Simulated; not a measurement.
## Debugging a calculation of ZrS

Someone meant to compute ZrS with PBE, plane waves and PAW and wrote this input.

```yaml
crystal:
  lattice:
    - [0.0, 2.625, 2.625]
    - [2.625, 0.0, 2.625]
    - [2.625, 2.625, 0.0]
  atoms:
    - { symbol: Zr, position: [0.0823735268, -0.0426740582, -0.0669255726] }
    - { symbol: S, position: [0.4890171572, 0.5058265442, 0.483352108] }
basis:
  ecutwfc: 420
kpoints:
  mp_grid: { grid: [6, 6, 6] }
hamiltonian:
  xc: pbe
scf:
  occupations: { method: gaussian, width: 0.1 }
output:
  forces: true
  stress: true
  eigenvalues: true
relax:
  adjacent_minimum: "off"
  f_tol: 0.005
  max_steps: 1
  cell: { stress_tol: 0.05 }
```

Command:

```bash
dft run input.yaml --threads 1 --pin off --max-ram 2560MiB --backend cpu --events-out ev --progress --plain --runs-dir out
```

Output, shortened (HF is the Harris–Foulkes energy, dr2 the density residual in eV):

```text
Crystal: 2 atoms, lattice volume = 36.176 Å³
Basis set: ecut = 420 eV, 725 PW (Γ), exchange–correlation on 50×50×50 points (8 copies of the dense FFT grid, shifted against one another)
Bands: 13, of which v1, the nominal top of the filled ones, is band 9 counted from 1 (8 counted from 0)
Symmetry: 1 space group operations
Space group: P1 (ITA 1), of the structure as read, at distance tolerance 3.3e-5 Å
k-points: 112 of 216 (time reversal used)
Initial density: superposition of atomic densities, corrected by the library's trained network
SCF iter   1: HF=-5088.413849 eV  Δρ=2.70e-3  dr2=2.12e-3
SCF iter   2: HF=-5088.410899 eV  Δρ=1.47e-3  dr2=6.50e-4
SCF iter   3: HF=-5088.410982 eV  Δρ=3.94e-4  dr2=4.65e-5
SCF iter   4: HF=-5088.410971 eV  Δρ=1.25e-4  dr2=4.11e-6
SCF iter   5: HF=-5088.410971 eV  Δρ=1.79e-5  dr2=1.11e-7
SCF iter   6: HF=-5088.410972 eV  Δρ=5.07e-6  dr2=7.76e-9
SCF iter   7: HF=-5088.410972 eV  Δρ=7.30e-7  dr2=1.30e-10
SCF iter   8: F=-5088.410972 eV  HF=-5088.410972 eV  Δρ=1.20e-7  dr2=4.07e-12
SCF 1 converged in 8 iterations: F = -5088.410972 eV  dr2 = 4.07e-12
relax step   1: F+E_penalty+E_count = -5088.41097169 eV  Δ(F+E_penalty+E_count) = +0.000e0 eV  max|allowed force component| = 1.734e0 eV/Å  Δτ_max = 0.0000 Å  P = +3.971 GPa  Ω = 36.176 Å³  (8 SCF iters, accepted)
Step failed. What follows is not a result of the run: it is the report of the last solve that finished, which converged after 8 SCF iterations.
Free energy (F): -5088.410972 eV
E sigma→0 (E₀):  -5088.408256 eV
Entropy (-TS):   -0.005431 eV (-2.716 meV/atom)
Fermi energy:    14.494137 eV
--- Forces (eV/Å), atoms counted from 1 ---
  atom   1  Zr     1.73355344    -0.64043713    -0.66281096
  atom   2  S     -1.73355298     0.64043689     0.66281074
--- Stress (GPa, compression-positive) ---
       11.538583       1.352967       1.424019
        1.352967       0.084826      -0.271728
        1.424019      -0.271728       0.288569
  P = ⅓ Tr σ = 3.9707 GPa (39.707 kbar)
```

Task: Name the fault and the cure.

Result: The fault is a relaxation cut at too few steps. Forces or stress still stood over their tolerances at the last step allowed. The cure is more steps.

The change to the input:

```diff
 relax:
-  max_steps: 1
+  max_steps: 100
```

Result of the mended run: a pressure of 0.01 GPa, no gap.

Time of the mended run: 21 s on 1 thread of Intel(R) Xeon(R) 6975P-C (Granite Rapids), with other jobs on the host, peak memory 0.41 GiB.